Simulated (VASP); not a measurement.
AlRh in VASP: convergence with empty bands

Input of the first run (empty bands 1); the others differ in this setting and in those tied to it:

File INCAR:

```
SYSTEM = AlRh
PREC     = Accurate       ! precision mode
ENCUT    = 520            ! plane-wave cutoff, eV
EDIFF    = 1E-7           ! SCF threshold, eV
ISMEAR   = 1              ! smearing method
SIGMA    = 0.1            ! smearing width, eV
LREAL    = .FALSE.        ! projectors in reciprocal space
LASPH    = .TRUE.         ! aspherical terms in the spheres
NELM     = 60             ! most SCF steps
ALGO     = Normal         ! electronic algorithm
ISIF     = 2              ! what is computed and relaxed
LWAVE    = .FALSE.        ! write WAVECAR
LCHARG   = .FALSE.        ! write CHGCAR
GGA      = CA             ! functional
NBANDS   = 10             ! bands
```

File KPOINTS:

```
regular mesh
0
G
  7 7 7
  0 0 0
```

The input POSCAR:

```
AlRh
1.0
    2.9773224700      0.0000000000      0.0000000000
    0.0000000000      2.9773224700      0.0000000000
    0.0000000000      0.0000000000      2.9773224700
Rh Al
1 1
Direct
    0.5087420000      0.5015100000      0.5021370000
   -0.0037890000      0.0052130000     -0.0016060000
```

Potentials or basis: VASP PAW LDA potentials, release 64 (Rh_pv, Al).

Command:

```console
$ cat potpaw_LDA.64/Rh_pv/POTCAR potpaw_LDA.64/Al/POTCAR > POTCAR
$ mpirun -np 1 vasp_std > vasp.out
```

The cell isn't the ideal one: atoms moved at random, drawn with an rms of 0.02 Å.

The cell comes from a database or a generator and needn't be the stable form of this composition.

Hardware: 1 thread of Intel(R) Xeon(R) Platinum 8559C (Emerald Rapids), with other jobs on the host.

```csv
empty bands,"energy less the tightest run, at zero smearing (meV/atom)",SCF cycles,CPU time (s),peak memory (GiB)
1,0.00,13,12,0.17
2,0.00,13,12,0.17
3,0.00,12,13,0.17
4,0.00,12,14,0.18
6,0.00,12,16,0.18
10,0.00,12,20,0.19
16,0.00,12,24,0.2
```

Against the tightest run, the energy stays within 1 meV/atom from 1 on. The tightest run that finished is the yardstick and may itself not be fully converged.
